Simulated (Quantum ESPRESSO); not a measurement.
Crystal: VRu.

```xyz
2
Lattice="2.9900 0.0000 0.0000 0.0000 2.9900 0.0000 0.0000 0.0000 2.9900" Properties=species:S:1:pos:R:3 pbc="T T T"
Ru    0.0000    0.0000    0.0000
V     1.4950    1.4950    1.4950
```

| Property | Result |
| --- | --- |
| Program | Quantum ESPRESSO 7.5 |
| Task | single point |
| Functional | PBE |
| Potentials or basis | SSSP 1.3 efficiency PBE |
| Cutoff | 816 eV |
| Density cutoff | 5987 eV |
| k mesh | 9 × 9 × 9 |
| Occupations | fermi-dirac, width 0.05 eV |
| Spin | collinear spin, ferromagnetic start |
| Starting moments | [1.0, 2.0] μB |

On this cell: pressure 4.2 GPa; largest force zero by symmetry; net moment 0.55 μB per cell; site moments Ru -0.03; V +0.53 μB; band gap on the k mesh none (metal or under the smearing width).

The same run follows on a disturbed copy (atoms moved at random, drawn with an rms of 0.05 Å):

```
Ru V
1.0
     2.99000    0.00000    0.00000
     0.00000    2.99000    0.00000
     0.00000    0.00000    2.99000
Ru V
1 1
Direct
  0.01107 0.01166 0.00479
  0.48854 0.50519 0.50299
```

Problem. What changes?

Solution. The energy (extrapolated to zero smearing) moves by +2.0 meV/atom; pressure 4.4 GPa; largest force 0.126 eV/Å; net moment 0.48 μB per cell; site moments Ru -0.03; V +0.45 μB; band gap on the k mesh none (metal or under the smearing width).

Forces on the atoms (eV/Å):
```
Ru  -0.121 -0.032 -0.009
V    0.121  0.032  0.009
```

Stress tensor (GPa, compression positive):
```
4.32 0.09 0.03
0.09 4.42 0.00
0.03 0.00 4.43
```

Cost: of two timed runs behind this (PBE single point; inputs of 2 atoms), the shorter took 49 s of wall time and the longer 7.8 min, on one thread of Arm Neoverse V2. Launch command of the longer: `OMP_NUM_THREADS=1 pw.x -in pw.in > pw.out`. The hosts were shared with other jobs, which can slow a run.
